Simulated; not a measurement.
YbAs:

```
Yb As
1.0
     0.00000    2.84900    2.84900
     2.84900    0.00000    2.84900
     2.84900    2.84900    0.00000
Yb As
1 1
Direct
  0.00000 0.00000 0.00000
  0.50000 0.50000 0.50000
```

Below is the output of the program for this cell. Logs are shortened: lines on timing, memory, paths and dates and some standing lists are left out, and cuts for length are marked.

```text
Warning: where an SCF of this run starts from atoms to list the orders of its open shells, Yb (site 0, from 0) starts with 0.44 μB on its 4f shell and 0.44 μB on its 5d shell, in the place of the 1.00 μB that the deck gives it: its open shells can hold no more by Hund's first rule. To start from spheres of the given moment, type scf.initial_density.shell_occupations: []
Warning: RAYON_NUM_THREADS=2 ignored (pool sized by the plan → 2); use --threads N
Engine: dft, aarch64-unknown-linux-gnu
Pseudopotentials: kind: paw
Pseudopotential: Yb, paw, valence charge 24, recommended cutoff 420 eV (normal), Yb.paw
Pseudopotential: As, paw, valence charge 15, recommended cutoff 420 eV (normal), As.paw
Functional definition: PBE
  parameter kappa = 0.804
  parameter beta = 0.06672455060314922
  exchange = pbe_x(kappa = kappa, mu = beta*pi^2/3)
  correlation = pbe_c(beta = beta)
Crystal: 2 atoms, lattice volume = 46.250 Å³
Basis set: ecut = 420 eV, 893 PW (Γ), exchange–correlation on 54×54×54 points (8 copies of the dense FFT grid, shifted against one another)
Bands: 24, of which v1, the nominal top of the filled ones, is band 20 counted from 1 (19 counted from 0)
Symmetry: 48 space group operations
Space group: Fm-3m (ITA 225), of the structure as read, at distance tolerance 3.6e-5 Å
Magnetic group: BNS 225.116 (UNI 1618), of the structure as read, at distance tolerance 3.6e-5 Å
k-points: 29 of 512
Non-local potential: Yb, projectors of the file, l = 0: 3, l = 1: 2, l = 2: 2, l = 3: 3
Non-local potential: As, projectors of the file, l = 0: 2, l = 1: 2, l = 2: 3, l = 3: 1
PAW form: soft (Blöchl's): semilocal exchange-correlation on the pseudo side does not see the compensation charge
PAW one-centre angular grid: Yb, 590 points (default); XC on 64 Gauss nodes
PAW one-centre angular grid: As, 590 points (default); XC on 64 Gauss nodes
Initial density: superposition of atomic densities (chi_scale 0.1, normalization cell)
Starting moments: Σ|m| = 1 μB on 1 of 2 sites
Initial wavefunctions: pseudopotential atomic-orbital guess
Functional: x = pbe(κ = 0.804, μ = 0.2195149727645171), c = pbe(β = 0.06672455060314922)
iter 1 solved again at ethr=2.64e-3 eV; its pass at ethr=3.10e-3 eV (dr2=1.03e0 eV) is discarded
SCF iter   1: F=—  HF=-18653.480759 eV  |F-HF|=—  |Δ(HF+E_count)|=         —  Δρ=3.96e-2 (↑3.96e-2 ↓1.46e-2)  dr2=1.03e0  dr2_m=1.79e-1  M=0.240 μB ∫|m|=0.240 μB  β_m=0.30  ethr=2.64e-3  ⟨swp⟩=1.0  Hψ=7804  notcnv=0
Mixer restart at iter 1: flushing history
[... 19 lines left out ...]
Magnetization: 0.1745 μB (19.5873 up, 19.4127 down)
Absolute magnetization: 0.1745 μB (∫|ρ↑−ρ↓|, with the PAW one-centre terms)
Spin contamination: 0.0009 ħ² per cell (⟨S²⟩ above its minimum at these occupations)
Per-site moments (μB) at R_I (Å): [(0.1496501721711962, 1.1752125), (0.012869777097945475, 1.1752125)]
Free energy (F): -18653.393456 eV
Harris-Foulkes:  -18653.393456 eV  (|F-HF|=7.51e-9)
Internal energy: -18653.391983 eV  (E = F + TS)
E sigma→0 (E₀):  -18653.392719 eV
Entropy (-TS):   -0.001473 eV (-0.736 meV/atom)
Fermi energy:    12.324597 eV
--- Per-component energies (eV) ---
  E_band       = -134.426940
  E_kinetic    = 468.543340
  E_local      = -7307.218480  (includes V_loc(G=0)·N_el)
  E_nonlocal   = -141.239950
  E_hartree    = 3383.925273
  E_xc         = -248.171216
  E_vxc        = -290.092364  (∫ρ·V_xc dr)
  E_paw        = -9177.394920  (= ΣΔE_a)
  E_vpaw       = 367.736570  (= ΣTr[D̂ρ^β])
  E_aug_tail   = 0.000011  (compensation charges beyond the density's cutoff)
  E_ewald      = -5631.836041
  E_smearing   = -0.001473  (= −TS)
  E_closure    = 0.000000  (closes the sum)
  Σ components = -18653.393456   (vs F -18653.393456, Δ=0.00e0)
--- Forces (eV/Å), atoms counted from 1 ---
  atom   1  Yb    -0.00000000     0.00000000     0.00000000
  atom   2  As     0.00000000    -0.00000000    -0.00000000
  max |Σ_I F_I| component: 9.20e-31 eV/Å
--- Stress (GPa, compression-positive) ---
        3.617870      -0.000000      -0.000000
        0.000000       3.617870       0.000000
        0.000000      -0.000000       3.617870
  P = ⅓ Tr σ = 3.6179 GPa (36.179 kbar)
--- Band table (eV; the first three rows and the last of 58) ---
  k-point 0 ↑: bands = ["-38.6886", "-21.7554", "-21.7554", "-21.7408", "-21.7408", "-21.7408", "-10.8517", "-10.8517", "-10.8517", "1.5365", "11.5861", "11.5861", "11.5861", "11.9490", "11.9734", "11.9734", "11.9734", "13.9040", "13.9040", "13.9040", "15.2324", "15.2324", "15.2324", "16.2549"]
  k-point 1 ↑: bands = ["-38.6878", "-21.7556", "-21.7556", "-21.7407", "-21.7407", "-21.7407", "-10.8815", "-10.8533", "-10.8533", "1.7289", "11.3600", "11.5670", "11.5670", "11.9517", "11.9620", "11.9620", "11.9737", "12.7290", "13.2197", "13.2197", "15.5087", "15.5880", "15.5880", "17.1884"]
  k-point 2 ↑: bands = ["-38.6859", "-21.7560", "-21.7560", "-21.7406", "-21.7403", "-21.7403", "-10.9520", "-10.8573", "-10.8573", "2.2443", "10.1753", "11.4805", "11.4805", "11.9381", "11.9381", "11.9446", "11.9747", "12.0607", "12.3848", "12.3848", "15.7515", "16.3615", "16.3615", "19.0002"]
  k-point 28 ↓: bands = ["-38.6194", "-21.7539", "-21.7527", "-21.7383", "-21.7383", "-21.7371", "-10.9187", "-10.9187", "-10.8749", "3.0163", "10.4438", "10.5171", "10.5171", "12.0129", "12.0129", "12.0402", "12.0444", "12.0444", "12.1154", "12.1783", "16.7052", "16.7052", "17.2483", "19.3050"]
```

Write the input and the command behind it.

Single point with PBE, collinear spin, ferromagnetic start. The files as run (others can give the same):

input.yaml
```yaml
crystal:
  lattice:
    - [0.0, 2.849, 2.849]
    - [2.849, 0.0, 2.849]
    - [2.849, 2.849, 0.0]
  atoms:
    - { symbol: Yb, position: [0.0, 0.0, 0.0], spin: 1.0 }
    - { symbol: As, position: [0.5, 0.5, 0.5] }
hamiltonian:
  xc: pbe
  pseudopotentials: { kind: paw }
magnetization:
  spin_polarized: true
kpoints:
  mp_grid: { grid: [8, 8, 8] }
scf:
  occupations: { method: gaussian, width: 0.024 }
output:
  forces: true
  stress: true
  eigenvalues: true
```

Potentials or basis: built-in PAW.
Command:
```sh
$ dft run input.yaml --threads 2 --pin off --max-ram 5632MiB --backend cpu --events-out ev --progress --plain --runs-dir out
```

Caveat: spin-orbit coupling is left out, which moves the levels of the heavy elements; without U or exact exchange the f levels are misplaced, which can close gaps and shift moments and volumes.

Cost: the PBE single point behind this (2 atoms in its input) took 4 s of wall time on 2 threads of Arm Neoverse V1, with a peak memory of 0.39 GiB. The host was shared, so the time is rough. The program was a development build.
